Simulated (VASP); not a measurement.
# GaAs (Pmm2) in VASP: notebook

One crystal, GaAs, is run at these levels: PBEsol; tasks: single point.

All numbers are computed with VASP 6.6.1; they aren't measurements. Logs are shortened: lines on timing, memory, paths and dates and some standing lists are left out, and cuts for length are marked.

**1. Starting point**

It takes space group Pmm2 (No. 25, orthorhombic). The conventional cell has a = 2.675 Å, b = 5.269 Å, c = 2.822 Å, α = 90.00°, β = 90.00°, γ = 90.00°. As (site symmetry mm2) has 4 As at 2.68 to 2.82 Å and 2 Ga at 2.82 Å as nearest neighbours. Ga (site symmetry mm2) has 4 Ga at 2.68 to 2.82 Å and 2 As at 2.82 Å as nearest neighbours.

Measurements of this composition are mostly on another form, of space group No. 216.

**2. Single point, PBEsol**

The input, INCAR:

```
SYSTEM = GaAs
PREC = Accurate ; ENCUT = 800
EDIFF = 1E-6 ; ISMEAR = 0
SIGMA = 0.2 ; LREAL = .FALSE.
LASPH = .TRUE. ; NELM = 100
ALGO = Normal ; ISIF = 2
LWAVE = .FALSE. ; LCHARG = .FALSE.
GGA = PS ; NBANDS = 16
ADDGRID = .FALSE.
```

The input, KPOINTS:

```
Automatic mesh
0
G
  6 3 6
  0 0 0
```

The input, POSCAR:

```
GaAs
1.0
    2.6750630000      0.0000000000      0.0000000000
    0.0000000000      5.2694780000      0.0000000000
    0.0000000000      0.0000000000      2.8221000000
As Ga
1 1
Direct
    0.0000000000      0.0000000000      0.0006130000
    0.0000000000      0.5000000000      0.6493870000
```

Potentials or basis: VASP PAW PBE potentials, release 64 (As, Ga_h).

Launch:

```sh
cat potpaw_PBE.64/As/POTCAR potpaw_PBE.64/Ga_h/POTCAR > POTCAR
mpirun -np 1 vasp_std > vasp.out
```

OUTCAR:

```text
SYSTEM = GaAs
   PREC = Accurate
   ENCUT = 800
   EDIFF = 1E-6
   ISMEAR = 0
   LREAL = .FALSE.
   LASPH = .TRUE.
   NELM = 100
   ISIF = 2
   GGA = PS

 Found     32 irreducible k-points:

 Following reciprocal coordinates:
            Coordinates               Weight
  0.000000  0.000000  0.000000      1.000000
  0.166667  0.000000  0.000000      2.000000
  0.333333  0.000000  0.000000      2.000000
  0.500000  0.000000  0.000000      1.000000
  0.000000  0.333333  0.000000      2.000000
  0.166667  0.333333  0.000000      4.000000
   k-points           NKPTS =     32   k-points in BZ     NKDIM =     32   number of bands    NBANDS=     16
   number of dos      NEDOS =    301   number of ions     NIONS =      2
   total plane-waves  NPLWV =  39200
   dimension x,y,z NGX =    28 NGY =   50 NGZ =   28
   dimension x,y,z NGXF=    56 NGYF=  100 NGZF=   56
   ions per type =               1   1
   NGX,Y,Z   is equivalent  to a cutoff of  17.40, 15.77, 16.49 a.u.
   NGXF,Y,Z  is equivalent  to a cutoff of  34.80, 31.55, 32.99 a.u.
 SYSTEM =  GaAs
   PREC   = accura    normal or accurate (medium, high low for compatibility)
   ISTART =      0    job   : 0-new  1-cont  2-samecut
   ICHARG =      2    charge: 1-file 2-atom 10-const
   ISPIN  =      1    spin polarized calculation?
   LNONCOLLINEAR =      F non collinear calculations
   LSORBIT =      F    spin-orbit coupling
   LASPH  =      T    aspherical Exc in radial PAW
   ENCUT  =  800.0 eV  58.80 Ry    7.67 a.u.   6.17 12.15  6.51*2*pi/ulx,y,z
   NELM   =    100;   NELMIN=  2; NELMDL= -5     # of ELM steps
   EDIFF  = 0.1E-05   stopping-criterion for ELM
   LREAL  =      F    real-space projection
   EDIFFG = 0.1E-04   stopping-criterion for IOM
   NSW    =      0    number of steps for IOM
   IBRION =     -1    ionic relax: 0-MD 1-quasi-New 2-CG
   NFREE  =      0    steps in history (QN), initial steepest desc. (CG)
   ISIF   =      2    stress and relaxation
   ISYM   =      2    0-nonsym 1-usesym 2-fastsym
   POTIM  = 0.5000    time-step for ionic-motion
   TEBEG  =    0.0;   TEEND  =   0.0 temperature during run
   PSTRESS=    0.0 pullay stress
   NELECT =      18.0000    total number of electrons
   NUPDOWN=      -1.0000    fix difference up-down
   EMIN   =  10.00;   EMAX   =-10.00  energy-range for DOS
   EFERMI =   0.00;   METHOD = LEGACY
   ISMEAR =     0;   SIGMA  =   0.20  broadening in eV -4-tet -1-fermi 0-gaus
   EFERMI_NEDOS =   21; number of points for ismear=-14 and -15
   IALGO  =     38    algorithm
   IMIX   =      4    mixing-type and parameters
     AMIX     =   0.40;   BMIX     =  1.00
     AMIX_MAG =   1.60;   BMIX_MAG =  1.00
  volume/ion in A,a.u.               =      19.89       134.23
  Fermi-wavevector in a.u.,A,eV,Ry     =   1.256824  2.375052 21.491839  1.579606
  Thomas-Fermi vector in A             =   2.390513
   LORBIT       =      0    0 simple, 1 ext, 2 COOP (PROOUT), +10 PAW based schemes
   GGA     = PS    functional components
   LHFCALC =     F    Hartree Fock is set to
   AEXX    =    0.0000 exact exchange contribution
   IVDW    =     0    specifies the selected vdW correction
   LEPSILON=     F    determine dielectric tensor
   LRPA    =     F    only Hartree local field effects (RPA)
 non-spin polarized calculation
 Gauss-broadening in eV      SIGMA  =   0.20
  energy-cutoff  :      800.00
  volume of cell :       39.78
 maximum number of plane-waves:      2068
 NGX is ok and might be reduce to    28
   NGX = 13   NGY = 25   NGZ = 13

 number of electron      17.9999998 magnetization

 Free energy of the ion-electron system (eV)
  ---------------------------------------------------
  ext. energy  EPLUGINS =         0.00000000
  ---------------------------------------------------
  free energy    TOTEN  =        -8.41000416 eV

  energy without entropy =       -8.39857042  energy(sigma->0) =       -8.40428729

 E-fermi :   6.1071     XC(G=0): -10.6502

 val. band max:        6.0998071199   @ k =   0.5000   0.0000   0.5000
 cond. band min:       6.1202762627   @ k =   0.3333   0.0000   0.5000
 fundamental gap:      0.0204691428
 Fermi energy:         6.1071317704

 k-point     1 :       0.0000    0.0000    0.0000
  band No.  band energies     occupation
      1      -9.0515      2.00000
      2      -8.9555      2.00000
      3      -8.7021      2.00000
      4      -8.6162      2.00000
      5      -8.5714      2.00000
      6      -7.7900      2.00000
[... 8 lines left out ...]
     15      17.6489      0.00000
     16      18.1378      0.00000

 k-point     2 :       0.1667    0.0000    0.0000
  band No.  band energies     occupation
      1      -8.9830      2.00000
      2      -8.8944      2.00000
      3      -8.6970      2.00000
      4      -8.6726      2.00000
      5      -8.6133      2.00000
      6      -7.2578      2.00000
[... 8 lines left out ...]
     15      17.3637      0.00000
     16      18.3890      0.00000

 k-point     3 :       0.3333    0.0000    0.0000
  band No.  band energies     occupation
      1      -8.9328      2.00000
      2      -8.7813      2.00000
      3      -8.7000      2.00000
      4      -8.6958      2.00000
      5      -8.6865      2.00000
      6      -5.7345      2.00000
[... 8 lines left out ...]
     15      18.9474      0.00000
     16      19.7928      0.00000

 k-point     4 :       0.5000    0.0000    0.0000
  band No.  band energies     occupation
      1      -8.9173      2.00000
      2      -8.8337      2.00000
      3      -8.7365      2.00000
      4      -8.6813      2.00000
      5      -8.5980      2.00000
      6      -4.2855      2.00000
[... 8 lines left out ...]
     15      19.9955      0.00000
     16      20.3743      0.00000

 k-point     5 :       0.0000    0.3333    0.0000
  band No.  band energies     occupation
      1      -9.0496      2.00000
      2      -8.9184      2.00000
      3      -8.7049      2.00000
      4      -8.6164      2.00000
      5      -8.5714      2.00000
      6      -7.6347      2.00000
[... 8 lines left out ...]
     15      16.9019      0.00000
     16      17.8095      0.00000

 k-point     6 :       0.1667    0.3333    0.0000
  band No.  band energies     occupation
      1      -8.9825      2.00000
      2      -8.8627      2.00000
      3      -8.6993      2.00000
      4      -8.6765      2.00000
      5      -8.6132      2.00000
      6      -7.0972      2.00000
[... 8 lines left out ...]
     15      18.4181      0.00000
     16      18.8789      0.00000

 [... further k-points ...]

------------------------ aborting loop because EDIFF is reached ----------------------------------------

  FORCE on cell =-STRESS in cart. coord.  units (eV):
  Direction    XX          YY          ZZ          XY          YZ          ZX
  --------------------------------------------------------------------------------------
  -------------------------------------------------------------------------------------
  Total       -0.7257418     -0.3942218     -1.3339040      0.0000000      0.0000000      0.0000000
  in kB      -29.2293199    -15.8773202    -53.7231086      0.0000000      0.0000000      0.0000000
  external PRESSURE =     -32.9432496 kB  Pullay stress =       0.0000000 kB

 VOLUME and BASIS-vectors are now :
 -----------------------------------------------------------------------------
  energy-cutoff  :      800.00
  volume of cell :       39.78
      direct lattice vectors                 reciprocal lattice vectors
     2.675063000  0.000000000  0.000000000     0.373822972  0.000000000  0.000000000
     0.000000000  5.269478000  0.000000000     0.000000000  0.189772118  0.000000000
     0.000000000  0.000000000  2.822100000     0.000000000  0.000000000  0.354346054

 POSITION                                       TOTAL-FORCE (eV/Angst)
 -----------------------------------------------------------------------------------
      0.00000      0.00000      0.00173         0.000000      0.000000     -0.096691
      0.00000      2.63474      1.83264         0.000000      0.000000      0.096691
 -----------------------------------------------------------------------------------
    total drift:                               -0.000000      0.000000      0.001178

  FREE ENERGIE OF THE ION-ELECTRON SYSTEM (eV)
  ---------------------------------------------------
  free  energy   TOTEN  =        -8.4100041557 eV

  energy  without entropy=       -8.3985704196  energy(sigma->0) =       -8.40428729
```

stdout:

```text
POSCAR found type information on POSCAR AsGa
 POSCAR found :  2 types and       2 ions
 scaLAPACK will be used
 -----------------------------------------------------------------------------
|                                                                             |
|                                                                             |
|     You enforced a specific xc type in the INCAR file but a different       |
|     I HOPE YOU KNOW WHAT YOU ARE DOING!                                     |
|                                                                             |
 -----------------------------------------------------------------------------

 LDA part: xc-table for (Slater+PW92), standard interpolation
 POSCAR, INCAR and KPOINTS ok, starting setup
 FFT: planning ... GRIDC
 FFT: planning ... GRID_SOFT
 FFT: planning ... GRID
 WAVECAR not read
 entering main loop
```

Run time: 13 s. Hardware: 1 thread of Intel Xeon 6975P-C (Granite Rapids), shared host; peak memory 0.21 GiB.

These settings aren't checked as converged: the numbers below hold their error.

What came out:

| Item | Value |
| --- | --- |
| Free energy | -8.4100 eV |
| Pressure | -3.3 GPa |
| Largest force | 0.097 eV/Å |
| Band gap on the k mesh | none (metal or under the smearing width) |

Caveat: the k mesh is coarse (spacing up to 0.40 Å⁻¹), so the values aren't converged; the PAW data sets were made with another functional, which shifts forces and pressure a little.

**3. Single point, PBEsol**

INCAR is that of step 2.

KPOINTS is that of step 2.

The input, POSCAR:

```
GaAs
1.0
    2.6750630000      0.0000000000      0.0000000000
    0.0000000000      5.2694780000      0.0000000000
    0.0000000000      0.0000000000      2.8221000000
As Ga
1 1
Direct
    0.0141310000      0.0026390000     -0.0361220000
   -0.0024510000      0.4976780000      0.6388620000
```

Potentials or basis: VASP PAW PBE potentials, release 64 (As, Ga_h).

Launch:

```sh
cat potpaw_PBE.64/As/POTCAR potpaw_PBE.64/Ga_h/POTCAR > POTCAR
mpirun -np 1 vasp_std > vasp.out
```

It took 24 s on 1 thread of Intel Xeon 6975P-C (Granite Rapids), shared host; peak memory 0.23 GiB.

These settings aren't checked as converged: the numbers below hold their error.

Results:

* Free energy: -8.4154 eV
* Pressure: -3.2 GPa
* Largest force: 0.102 eV/Å
* Band gap on the k mesh: none (metal or under the smearing width)

Caveat: the k mesh is coarse (spacing up to 0.40 Å⁻¹), so the values aren't converged; the PAW data sets were made with another functional, which shifts forces and pressure a little.

**4. Single point, PBEsol**

Edit INCAR of step 3 so:

```diff
@@ -3,3 +3,3 @@
 EDIFF = 1E-6 ; ISMEAR = 0
-SIGMA = 0.2 ; LREAL = .FALSE.
+SIGMA = 0.1 ; LREAL = .FALSE.
 LASPH = .TRUE. ; NELM = 100
```

KPOINTS is that of step 3.

The input, POSCAR:

```
GaAs
1.0
    2.6750630000      0.0000000000      0.0000000000
    0.0000000000      5.2694780000      0.0000000000
    0.0000000000      0.0000000000      2.8221000000
As Ga
1 1
Direct
    0.0000000000      0.0000000000      0.0006130000
    0.0000000000      0.5000000000      0.6493870000
```

Launch:

```sh
cat potpaw_PBE.64/As/POTCAR potpaw_PBE.64/Ga_h/POTCAR > POTCAR
mpirun -np 1 vasp_std > vasp.out
```

It took 13 s on 1 thread of Intel Xeon 6975P-C (Granite Rapids), shared host; peak memory 0.2 GiB.

These settings aren't checked as converged: the numbers below hold their error.

What came out:

```yaml
Free_energy: -8.4053 eV
Pressure: -3.3 GPa
Largest_force: 0.093 eV/Å
Band_gap_on_the_k_mesh: none (metal or under the smearing width)
```

Caveat: the k mesh is coarse (spacing up to 0.40 Å⁻¹), so the values aren't converged; the PAW data sets were made with another functional, which shifts forces and pressure a little.
